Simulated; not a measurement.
Runs of the program on AlN. Symmetry: F-43m, No. 216, cubic system. The conventional cell has a = 4.368 Å, b = 4.368 Å, c = 4.368 Å, α = 90.00°, β = 90.00°, γ = 90.00°. Al (site symmetry -43m) has 4 N at 1.89 Å as nearest neighbours. N (site symmetry -43m) is surrounded by 4 Al at 1.89 Å. Measurements of this composition are mostly on another form, of space group No. 186.

```tsv
task	level	cell	k mesh	cutoff (eV)	gap on the mesh (eV)	pressure (GPa)	relaxed volume (Å³/atom)
relaxation of cell and atoms	PBEsol+D4	relaxed	10 × 10 × 10	-	3.19	0.0	(c)
relaxation of cell and atoms	LDA	relaxed	10 × 10 × 10	-	3.24	0.0	10.23
relaxation of cell and atoms	RPBE+D4	relaxed	10 × 10 × 10	-	3.37	0.0	10.28
band structure	PBEsol	as given	10 × 10 × 10	378	3.19	(b)	-
band structure	r2SCAN	as given	10 × 10 × 10	378	3.94	(a)	-
phonons	PBEsol	as given	7 × 7 × 7	403	3.49	-	-
```

Alike in all rows: potentials or basis all-electron LAPW, scalar-relativistic; no spin polarisation; smearing fermi-dirac 0.05 eV; basis error allowed 0.001 eV/atom.

Fill in the values left out.

(a) 0.3; (b) 1.2; (c) 10.34.

Caveats: an odd mesh through Γ misses points on the zone boundary, where band edges often lie (some runs).

Runs at the PBE level aren't shown here.

Run times: 6 timed runs behind this needed 3.2 to 11 s of wall time each (median 8.3 s), on one thread of AMD EPYC 9R45 (Zen 5) or Arm Neoverse V2. Of these: PBEsol band structure, 3.2 s; r2SCAN band structure, 11 s. The times give a sense of scale, and aren't a controlled comparison. The hosts were shared, so the times are rough. The program was a development build.
